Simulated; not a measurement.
**TiCo: moving Ti off its site**

TiCo, Pm-3m, a = 2.986 Å (as given, not relaxed at this level: -7.6 GPa). The structure is a Materials Project entry; whether it is the stable form wasn't checked. The program: PBEsol, PAW, 420 eV, Γ-centred 16×16×16 mesh on 2 atoms, Gaussian smearing 0.15 eV; collinear spin, largest moment 0.9 μB.

```
Ti Co
1.0
     2.98611    0.00000    0.00000
     0.00000    2.98611    0.00000
     0.00000    0.00000    2.98611
Ti Co
1 1
Direct
  0.00000 0.00000 0.00000
  0.50000 0.50000 0.50000
```

Atom 1 (Ti) moves by x along the unit vector (0.000, 0.000, 1.000), with its periodic images; all else is held. y is the free energy of the cell over the start, F the force along the path summed over the moved atoms. Symmetry makes y even in x.

```tsv
x (Å)	y (meV)	F (eV/Å)
-0.1000	?	?
-0.0500	5.61	0.22
0.0000	0.00	0.00
0.0125	0.35	-0.06
0.0250	1.40	-0.11
0.0375	3.16	-0.17
0.0625	8.76	-0.28
0.0750	12.60	-0.34
0.0875	17.13	-0.39
```

Task: Fit y = c2 x² + c4 x⁴ to the energies of the other rows, give the force constant, and predict energy and force of the missing row.

Result: Least squares on the rows shown. y = 2247.5 x² − 1321.1 x⁴. The force constant is 2 c2 = 4.50 eV/Å², for the cell as given, at -7.6 GPa (for all images moving together, not for a lone atom). With two atoms in a cubic cell this is the optical mode at Γ (in a metal it hangs on mesh and smearing): ω = 521.5 √(2 c2/μ) = 215 cm⁻¹ for μ = 26.41 u. The force −dy/dx at the missing row is 0.44 eV/Å (computed 0.44). At x = -0.1000 the fit asked for gives 22.34 meV. The run gave 22.34 meV, the same to the digits shown.

Cost: 9 runs of about 4.6 core-minutes in all, on Intel Xeon 6975P-C (Granite Rapids) (shared hosts).

The Ti site is a genuine minimum against this displacement, and the well is almost harmonic: the negative quartic term only slightly softens it. Because all Ti images move together, Ti–Ti distances stay fixed, and the restoring force comes from the Ti sublattice shifting against Co. Moving along a cube axis shortens four nearest Ti–Co contacts and lengthens the other four. The linear changes cancel, leaving the curvature set by short-range repulsion and Ti–Co d–d bonding, as screened by the metal's electrons. Since the cell is under tension, the mode would probably stiffen at the equilibrium volume.

Cubic symmetry makes the quadratic term the same in every direction, but not the quartic one, which could differ or even change sign when Ti heads straight for a Co neighbour. The moment of 0.9 μB conflicts with the known paramagnetism of ordered stoichiometric TiCo; a semilocal functional that misses spin fluctuations probably overstates it, perhaps helped by the stretched cell. Stability against zone-boundary modes or shear doesn't follow from this one curve.
